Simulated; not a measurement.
# Br (Cmce): settings compared

The runs below take Br through band structure, with r2SCAN, HSE03, HSEsol.

All numbers are computed with an electronic-structure code; they aren't measurements. Logs are shortened: lines on timing, memory, paths and dates and some standing lists are left out, and cuts for length are marked.

## 1. The crystal as given

Symmetry: Cmce, No. 64, orthorhombic system. Conventional cell: a = 6.726 Å, b = 4.645 Å, c = 8.702 Å, α = 90.00°, β = 90.00°, γ = 90.00°. Br (site symmetry m) is surrounded by 1 Br at 2.29 Å.

## 2. Band structure, r2SCAN, spin-orbit coupling, no magnetisation

input.yaml

```yaml
crystal:
  lattice:
    - [3.36325, -2.32255, 0.0]
    - [3.36325, 2.32255, 0.0]
    - [0.0, 0.0, 8.7023]
  atoms:
    - { symbol: Br, position: [0.3651, 0.6349, 0.3901] }
    - { symbol: Br, position: [0.1349, 0.8651, 0.8901] }
    - { symbol: Br, position: [0.6349, 0.3651, 0.6099] }
    - { symbol: Br, position: [0.8651, 0.1349, 0.1099] }
hamiltonian:
  xc: r2scan
  pseudopotentials: { kind: paw_fr }
magnetization:
  noncollinear: true
  spin_orbit: true
kpoints:
  mp_grid: { grid: [5, 5, 3] }
  band_path:
    path:
      - [[0.0, 0.0, 0.0], [0.3692207505, -0.3692207505, 0.0], [0.0, -0.5, 0.0], [0.0, -0.5, -0.5], [0.3692207505, -0.3692207505, -0.5], [0.0, 0.0, -0.5], [0.0, 0.0, 0.0], [-0.5, -0.5, 0.0], [-0.3692207505, -0.6307792495, 0.0], [-0.3692207505, -0.6307792495, -0.5], [-0.5, -0.5, -0.5], [-0.5, -0.5, 0.0]]
      - [[0.0, 0.0, -0.5], [-0.5, -0.5, -0.5]]
    npoints: 14
scf:
  occupations: { method: fermi_dirac, width: 0.05 }
  n_extra_bands: 10
output:
  forces: true
  stress: true
  eigenvalues: true
  fatbands: true
```

Potentials or basis: built-in PAW.

The run is started by

```sh
dft run input.yaml --threads 2 --pin off --max-ram 5632MiB --backend cpu --events-out ev --progress --plain --runs-dir out
```

What it wrote:

```text
Warning: RAYON_NUM_THREADS=2 ignored (pool sized by the plan → 2); use --threads N
scf.n_extra_bands = 10 over 28 filled bands (N_el = 28.0): the run solves 38 bands
Engine: dft, x86_64-unknown-linux-gnu
Pseudopotentials: kind: paw_fr
Pseudopotential: Br, paw_fr, valence charge 7, recommended cutoff 500 eV (meta_gga), Br.paw#standard-fr
Functional definition: r2SCAN
  parameter k0 = 0.174
  parameter k1 = 0.065
  parameter a1 = 4.9479
  exchange = r2scan_x(k0 = k0, k1 = k1, a1 = a1)
  correlation = r2scan_c
non-collinear run that drives no moment, with spin-orbit: no starting moment large enough to seed its density (crystal.atoms[].spin), no starting occupations that ask for one, no magnetisation constraint and no magnetic field, so the semilocal B_xc is pinned to zero
Crystal: 4 atoms, lattice volume = 135.953 Å³
Basis set: ecut = 500 eV, 3467 PW (Γ), exchange–correlation on 120×120×256 points (64 copies of the dense FFT grid, shifted against one another)
Bands: 38, of which v1, the nominal top of the filled ones, is band 28 counted from 1 (27 counted from 0)
Symmetry: 8 space group operations + 8 with time reversal
Magnetic group: BNS 64.470 (UNI 568), of the structure as read, at distance tolerance 5.1e-5 Å
k-points: 18 of 75
Projection manifold: j_resolved (fully-relativistic pseudo-atomic orbitals)
Non-local potential: Br, projectors of the file, l = 0: 2, l = 1: 4, l = 2: 4
PAW form: soft (Blöchl's): semilocal exchange-correlation on the pseudo side does not see the compensation charge
PAW frozen core: Br, regenerated for the run's functional (the file was generated under x = pbe(κ = 0.804, μ = 0.2195149727645171), c = pbe(β = 0.06672455060314922))
PAW one-centre angular grid: Br, 302 points (default); XC on 160 Gauss nodes
Initial density: superposition of atomic densities (chi_scale 0.1, normalization cell)
Initial wavefunctions: pseudopotential atomic-orbital guess
Functional: x = r2scan, c = r2scan; τ floored in thin density (d = 2e-4 eV/Å³)
SCF iter   1: F=—  HF=-11157.957238 eV  |F-HF|=—  |Δ(HF+E_count)|=         —  Δρ=3.70e-2  dr2=1.23e0  dr2_τ=7.28e-3  dr2_m=0.00e0 (ungated)  ethr=3.10e-3  |M|=0.00e0 ∫|m|=0.00e0 μB  |m|>n=0.0e0 m-floor=0.0e0 τ_xc=0.0e0  β_m=0.30  ⟨swp⟩=10.0  Hψ=2009  notcnv=0  defer=10
preconditioner: auto → Resta (q_TF=auto, 2.097 Å⁻¹)  ε∞=3.0  [insulator: Δε(μ)=2.391 eV  Ē_g=11.902 eV  σ=0.050 eV  W_gap=1.00  n_scr=22 (ndim 8)  ℏωp=16.9 eV  f_vac=0.000  D(μ)=0.00/eV (n_scr^D=0)  ε∞_Penn≈3.0]
spin=Noncollinear: Resta preconditioning applied to the charge; magnetization (m_x, m_y, m_z) channels mix plain (no charge-response kernel on spin).
SCF iter   2: F=—  HF=-11157.806264 eV  |F-HF|=—  |Δ(HF+E_count)|=   1.51e-1  Δρ=2.64e-2  dr2=6.29e-1  dr2_τ=1.09e-3  dr2_m=0.00e0 (ungated)  ethr=3.10e-3  |M|=0.00e0 ∫|m|=0.00e0 μB  |m|>n=0.0e0 m-floor=0.0e0 τ_xc=0.0e0  β_m=0.65  ⟨swp⟩=1.5  Hψ=431  notcnv=0  defer=66
SCF iter   3: F=—  HF=-11157.647692 eV  |F-HF|=—  |Δ(HF+E_count)|=   1.59e-1  Δρ=1.61e-3  dr2=2.45e-3  dr2_τ=6.14e-5  dr2_m=0.00e0 (ungated)  ethr=2.25e-3  |M|=0.00e0 ∫|m|=0.00e0 μB  |m|>n=0.0e0 m-floor=0.0e0 τ_xc=0.0e0  β_m=0.71  ⟨swp⟩=2.4  Hψ=605  notcnv=0  defer=72
SCF iter   4: F=—  HF=-11157.649442 eV  |F-HF|=—  |Δ(HF+E_count)|=   1.75e-3  Δρ=5.87e-4  dr2=4.40e-4  dr2_τ=2.82e-6  dr2_m=0.00e0 (ungated)  ethr=8.75e-6  |M|=0.00e0 ∫|m|=0.00e0 μB  |m|>n=0.0e0 m-floor=0.0e0 τ_xc=0.0e0  β_m=0.85  ⟨swp⟩=2.3  Hψ=641  notcnv=0  defer=64
SCF iter   5: F=—  HF=-11157.649878 eV  |F-HF|=—  |Δ(HF+E_count)|=   4.35e-4  Δρ=6.01e-5  dr2=6.17e-6  dr2_τ=2.74e-7  dr2_m=0.00e0 (ungated)  ethr=1.57e-6  |M|=0.00e0 ∫|m|=0.00e0 μB  |m|>n=0.0e0 m-floor=0.0e0 τ_xc=0.0e0  β_m=0.93  ⟨swp⟩=2.3  Hψ=541  notcnv=0  defer=64
SCF iter   6: F=—  HF=-11157.649903 eV  |F-HF|=—  |Δ(HF+E_count)|=   2.55e-5  Δρ=1.44e-5  dr2=2.37e-7  dr2_τ=1.74e-8  dr2_m=0.00e0 (ungated)  ethr=2.20e-8  |M|=0.00e0 ∫|m|=0.00e0 μB  |m|>n=0.0e0 m-floor=0.0e0 τ_xc=0.0e0  β_m=0.94  ⟨swp⟩=2.0  Hψ=552  notcnv=0  defer=64
SCF iter   7: F=-11157.649903 eV  HF=-11157.649903 eV  |F-HF|=1.26e-8  |Δ(HF+E_count)|=   2.13e-7  Δρ=2.79e-6  dr2=8.81e-9  dr2_τ=4.28e-10  dr2_m=0.00e0 (ungated)  ethr=3.57e-10  |M|=0.00e0 ∫|m|=0.00e0 μB  |m|>n=0.0e0 m-floor=0.0e0 τ_xc=0.0e0  ⟨swp⟩=13.8  Hψ=1870  notcnv=0
SCF 1 converged in 7 iterations: F = -11157.649903 eV  dr2 = 8.81e-9
NSCF: frozen V_eff on 170 k-points
SCF converged after 7 iterations
Magnetization: |M| = 0.0000 μB,  M = (+0.0000, +0.0000, +0.0000) μB
Absolute magnetization: 0.0000 μB (∫|m|)
  site 0: m = (+0.0000, +0.0000, +0.0000) μB, |m| = 0.0000 μB  (R = 0.94 Å)
  site 1: m = (+0.0000, +0.0000, +0.0000) μB, |m| = 0.0000 μB  (R = 0.94 Å)
  site 2: m = (+0.0000, +0.0000, +0.0000) μB, |m| = 0.0000 μB  (R = 0.94 Å)
  site 3: m = (+0.0000, +0.0000, +0.0000) μB, |m| = 0.0000 μB  (R = 0.94 Å)
Free energy (F): -11157.649903 eV
Harris-Foulkes:  -11157.649903 eV  (|F-HF|=1.26e-8)
Internal energy: -11157.649903 eV  (E = F + TS)
E sigma→0 (E₀):  -11157.649903 eV
Fermi energy:    2.307399 eV
--- Per-component energies (eV) ---
  E_band       = -128.138081
  E_kinetic    = 529.768439
  E_local      = -947.478301  (includes V_loc(G=0)·N_el)
  E_nonlocal   = 279.821913
  E_hartree    = 240.722030
  E_xc         = -996.749152
  E_vxc        = -450.481216  (∫ρ·V_xc dr)
  E_paw        = -9068.548176  (= ΣΔE_a)
  E_vpaw       = -44.283159  (= ΣTr[D̂ρ^β])
  E_aug_tail   = -0.000000  (compensation charges beyond the density's cutoff)
  E_vtau       = 23.069608  (kinetic-family band-sum trace: ∫τ·v_τ [+ j·A + Jᵃ·Aᵃ] dr)
  E_ewald      = -1194.553381
  E_core_change = -0.633276  (= ΣΔE_core)
  E_smearing   = -0.000000  (= −TS)
  E_closure    = -0.000000  (closes the sum)
  Σ components = -11157.649903   (vs F -11157.649903, Δ=0.00e0)
--- Forces (eV/Å), atoms counted from 1 ---
  atom   1  Br    -0.00000000     0.31371783    -0.54781059
  atom   2  Br    -0.00000000    -0.31371783    -0.54781059
  atom   3  Br    -0.00000000    -0.31371783     0.54781059
  atom   4  Br    -0.00000000     0.31371783     0.54781059
  max |Σ_I F_I| component: 5.55e-17 eV/Å
--- Stress (GPa, compression-positive) ---
        0.229518       0.000000       0.000000
        0.000000       0.389794       0.000000
        0.000000       0.000000       1.752088
  P = ⅓ Tr σ = 0.7905 GPa (7.905 kbar)
--- Band table (eV; the first three rows and the last of 18) ---
  k-point 0: bands = ["-15.3352", "-15.3352", "-15.0078", "-15.0078", "-12.3450", "-12.3450", "-11.6395", "-11.6395", "-3.8974", "-3.8974", "-2.8713", "-2.8713", "-1.1790", "-1.1790", "-1.0821", "-1.0821", "-0.5755", "-0.5755", "-0.5185", "-0.5185", "0.1842", "0.1842", "0.7295", "0.7295", "1.1030", "1.1030", "1.1907", "1.1907", "3.3458", "3.3458", "4.0956", "4.0956", "7.8017", "7.8017", "8.4102", "8.4102", "9.0936", "9.0936"]
  k-point 1: bands = ["-15.2634", "-15.2634", "-15.1013", "-15.1013", "-12.1627", "-12.1627", "-11.8120", "-11.8120", "-3.6854", "-3.6854", "-3.1949", "-3.1949", "-1.0217", "-1.0217", "-0.9433", "-0.9433", "-0.5401", "-0.5401", "-0.5100", "-0.5100", "0.1880", "0.1880", "0.5111", "0.5111", "1.1107", "1.1107", "1.1500", "1.1500", "3.4343", "3.4343", "3.8001", "3.8001", "8.1933", "8.1933", "8.5455", "8.5455", "9.5900", "9.5900"]
  k-point 2: bands = ["-15.2534", "-15.2534", "-14.9833", "-14.9833", "-12.2804", "-12.2804", "-11.7148", "-11.7148", "-3.8977", "-3.8977", "-3.0521", "-3.0521", "-1.5547", "-1.5547", "-1.3949", "-1.3949", "-0.7950", "-0.7950", "-0.7492", "-0.7492", "0.4450", "0.4450", "0.7689", "0.7689", "0.9994", "0.9994", "1.1242", "1.1242", "3.4129", "3.4129", "4.0184", "4.0184", "8.6007", "8.6007", "8.9513", "8.9513", "9.7604", "9.7604"]
  k-point 17: bands = ["-15.0222", "-15.0222", "-14.9245", "-14.9245", "-12.0278", "-12.0278", "-11.8356", "-11.8356", "-3.6106", "-3.6106", "-3.3798", "-3.3798", "-2.3091", "-2.3091", "-2.0170", "-2.0170", "-1.6243", "-1.6243", "-1.3547", "-1.3547", "0.1773", "0.1773", "0.3513", "0.3513", "0.7324", "0.7324", "0.9283", "0.9283", "3.5251", "3.5251", "3.6973", "3.6973", "9.7440", "9.7440", "9.9203", "9.9203", "10.4713", "10.4713"]
```

It took 53 s on 2 threads of AMD EPYC 9R45 (Zen 5), shared host; peak memory 1.4 GiB.

Results:

```yaml
Free_energy: -11157.6499 eV
Pressure: 0.8 GPa
Largest_force: 0.631 eV/Å
Band_gap_on_the_k_mesh: 2.15 eV, indirect (least direct gap 2.16 eV)
Band_gap_along_the_path: 2.05 eV, indirect (least direct gap 2.13 eV)
```

Forces on the atoms (eV/Å):
```
Br   0.000  0.314 -0.548
Br   0.000 -0.314 -0.548
Br   0.000 -0.314  0.548
Br   0.000  0.314  0.548
```

Levels at the corners of the path, in eV from the valence-band top:
| point | band 24 | band 25 | band 26 | band 27 | band 28 | band 29 | band 30 | band 31 | band 32 | band 33 |
| --- | --- | --- | --- | --- | --- | --- | --- | --- | --- | --- |
| Γ | -0.55 | -0.18 | -0.18 | -0.09 | -0.09 | 2.07 | 2.07 | 2.82 | 2.82 | 6.52 |
| X | -0.97 | -0.43 | -0.43 | -0.11 | -0.11 | 2.27 | 2.27 | 2.52 | 2.52 | 8.33 |
| S | -0.94 | -0.32 | -0.32 | -0.32 | -0.32 | 2.69 | 2.69 | 2.69 | 2.69 | 7.61 |
| R | -0.64 | -0.12 | -0.12 | 0.00 | 0.00 | 2.43 | 2.43 | 2.45 | 2.45 | 7.93 |
| A | -0.80 | -0.46 | -0.46 | -0.46 | -0.46 | 2.38 | 2.38 | 2.38 | 2.38 | 8.88 |
| Z | -0.97 | -0.15 | -0.15 | -0.15 | -0.15 | 2.30 | 2.30 | 2.30 | 2.30 | 7.17 |
| Γ | -0.55 | -0.18 | -0.18 | -0.09 | -0.09 | 2.07 | 2.07 | 2.82 | 2.82 | 6.52 |
| Y | -1.24 | -0.52 | -0.52 | -0.12 | -0.12 | 2.09 | 2.09 | 2.49 | 2.49 | 7.74 |
| X1 | -0.97 | -0.43 | -0.43 | -0.11 | -0.11 | 2.27 | 2.27 | 2.52 | 2.52 | 8.33 |
| A1 | -0.80 | -0.46 | -0.46 | -0.46 | -0.46 | 2.38 | 2.38 | 2.38 | 2.38 | 8.88 |
| T | -1.10 | -0.69 | -0.69 | -0.69 | -0.69 | 2.18 | 2.18 | 2.18 | 2.18 | 8.45 |
| Y | -1.24 | -0.52 | -0.52 | -0.12 | -0.12 | 2.09 | 2.09 | 2.49 | 2.49 | 7.74 |
| Z | -0.97 | -0.15 | -0.15 | -0.15 | -0.15 | 2.30 | 2.30 | 2.30 | 2.30 | 7.17 |
| T | -1.10 | -0.69 | -0.69 | -0.69 | -0.69 | 2.18 | 2.18 | 2.18 | 2.18 | 8.45 |

Caveat: the k mesh misses the band edges, so the gap on the mesh is wider than the one along the path; the PAW data sets come from PBE, with cores solved anew for the run's functional, which leaves a small shift of forces and pressure.

## 3. Band structure, HSE03

Edit input.yaml of step 2 so:

```diff
@@ -11,9 +11,6 @@
 hamiltonian:
-  xc: r2scan
-  pseudopotentials: { kind: paw_fr }
-magnetization:
-  noncollinear: true
-  spin_orbit: true
+  xc: { exchange: pbe, correlation: pbe, exx: { coeff: 0.25, omega: 0.3 } }
+  pseudopotentials: { kind: paw }
 kpoints:
-  mp_grid: { grid: [5, 5, 3] }
+  mp_grid: { grid: [4, 4, 2] }
   band_path:
@@ -22,3 +19,3 @@
       - [[0.0, 0.0, -0.5], [-0.5, -0.5, -0.5]]
-    npoints: 14
+    npoints: 4
 scf:
@@ -30,2 +27,6 @@
   eigenvalues: true
-  fatbands: true
+  fatbands: false
+  write_density: true
+  write_potential: true
+  elf: true
+  volumetric_format: npy
```

Potentials or basis: built-in PAW.

The run is started by

```sh
dft run input.yaml --threads 2 --pin off --max-ram 5632MiB --backend cpu --events-out ev --progress --plain --runs-dir out
```

Run time: 1.8 min. Hardware: 2 threads of Intel Xeon 6975P-C (Granite Rapids), shared host; peak memory 1.5 GiB.

Results (log left out):

* Free energy: -11139.6822 eV
* Pressure: 0.9 GPa
* Largest force: 0.240 eV/Å
* Band gap on the k mesh: 2.86 eV, indirect (least direct gap 2.97 eV)
* Band gap along the path: 2.86 eV, indirect (least direct gap 2.97 eV)

Forces in eV/Å, atoms in the order of the input:
```
Br   0.000  0.098 -0.219
Br   0.000 -0.098 -0.219
Br   0.000 -0.098  0.219
Br   0.000  0.098  0.219
```

Stress tensor (GPa, compression positive):
```
1.01 0.00 0.00
0.00 0.62 0.00
0.00 0.00 1.05
```

Levels at the corners of the path, in eV from the valence-band top:
| point | band 11 | band 12 | band 13 | band 14 | band 15 | band 16 | band 17 | band 18 |
| --- | --- | --- | --- | --- | --- | --- | --- | --- |
| Γ | -0.98 | -0.38 | -0.15 | -0.11 | 2.86 | 3.68 | 6.93 | 7.61 |
| X | -1.26 | -0.90 | -0.31 | -0.09 | 3.07 | 3.35 | 8.85 | 9.39 |
| S | -0.82 | -0.82 | -0.28 | -0.28 | 3.50 | 3.50 | 8.07 | 8.07 |
| R | -0.59 | -0.59 | 0.00 | 0.00 | 3.28 | 3.28 | 8.40 | 8.40 |
| A | -0.62 | -0.62 | -0.50 | -0.50 | 3.21 | 3.21 | 9.41 | 9.41 |
| Z | -0.85 | -0.85 | -0.13 | -0.13 | 3.10 | 3.10 | 7.68 | 7.68 |
| Γ | -0.98 | -0.38 | -0.15 | -0.11 | 2.86 | 3.68 | 6.93 | 7.61 |
| Y | -1.46 | -1.21 | -0.42 | -0.08 | 2.93 | 3.32 | 8.26 | 8.52 |
| X1 | -1.26 | -0.90 | -0.31 | -0.09 | 3.07 | 3.35 | 8.85 | 9.39 |
| A1 | -0.62 | -0.62 | -0.50 | -0.50 | 3.21 | 3.21 | 9.41 | 9.41 |
| T | -0.95 | -0.95 | -0.71 | -0.71 | 2.99 | 2.99 | 9.00 | 9.00 |
| Y | -1.46 | -1.21 | -0.42 | -0.08 | 2.93 | 3.32 | 8.26 | 8.52 |
| Z | -0.85 | -0.85 | -0.13 | -0.13 | 3.10 | 3.10 | 7.68 | 7.68 |
| T | -0.95 | -0.95 | -0.71 | -0.71 | 2.99 | 2.99 | 9.00 | 9.00 |

Caveat: the PAW data sets come from PBE, with cores solved anew for the run's functional, which leaves a small shift of forces and pressure; the thresholds are loose for stress.

(Part 1 of 2 ends here.)
